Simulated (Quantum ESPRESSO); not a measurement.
The system is TaRu.

```
Ta Ru
1.0
     3.05300    0.00000    0.00000
     0.00000    3.05300    0.00000
     0.00000    0.00000    3.38900
Ta Ru
1 1
Cartesian
  1.5265 1.5265 1.6945
  0.0000 0.0000 0.0000
```

```yaml
Program: Quantum ESPRESSO 7.5
Task: relaxation of cell and atoms
Functional: PBEsol
Potentials_or_basis: GBRV 1.5 PBEsol
Cutoff: 762 eV
Density_cutoff: 6095 eV
k_mesh: 9 × 9 × 8
Occupations: fermi-dirac, width 0.05 eV
Spin: no spin polarisation
```

At the start: pressure -5.3 GPa; volume 15.79 Å³/atom.

Problem. How do energy, volume and symmetry change on relaxing?

Solution. Over 10 steps the energy falls by 5.4 meV/atom and the volume is 15.48 Å³/atom (-2.0 %); space group P4/mmm (No. 123, to 0.05 Å).

Step by step:
| step | energy change (eV) | largest force (eV/Å) | pressure (GPa) | volume (Å³) |
| --- | --- | --- | --- | --- |
| 1 | 0.0000 | 0.0000 | -5.34 | 31.59 |
| 2 | -0.0067 | 0.0000 | -3.32 | 31.34 |
| 3 | -0.0107 | 0.0000 | 0.09 | 30.94 |
| 4 | -0.0107 | 0.0000 | 0.09 | 30.94 |
| 5 | -0.0108 | 0.0000 | 0.07 | 30.95 |
| 6 | -0.0108 | 0.0000 | 0.04 | 30.95 |
| 7 | -0.0108 | 0.0000 | 0.02 | 30.95 |
| 8 | -0.0108 | 0.0000 | -0.01 | 30.95 |
| 9 | -0.0109 | 0.0000 | -0.03 | 30.96 |
| 10 | -0.0109 | 0.0000 | -0.04 | 30.96 |

Final structure:
```
Ta Ru
1.0
     3.02932    0.00000    0.00000
     0.00000    3.02932    0.00000
     0.00000    0.00000    3.37357
Ta Ru
1 1
Direct
  0.50000 0.50000 0.50000
  0.00000 0.00000 0.00000
```

Cost: the PBEsol cell relaxation behind this (2 atoms in its input) took 4.2 min on 2 MPI ranks of Arm Neoverse V1. The host was shared, so the time is rough.
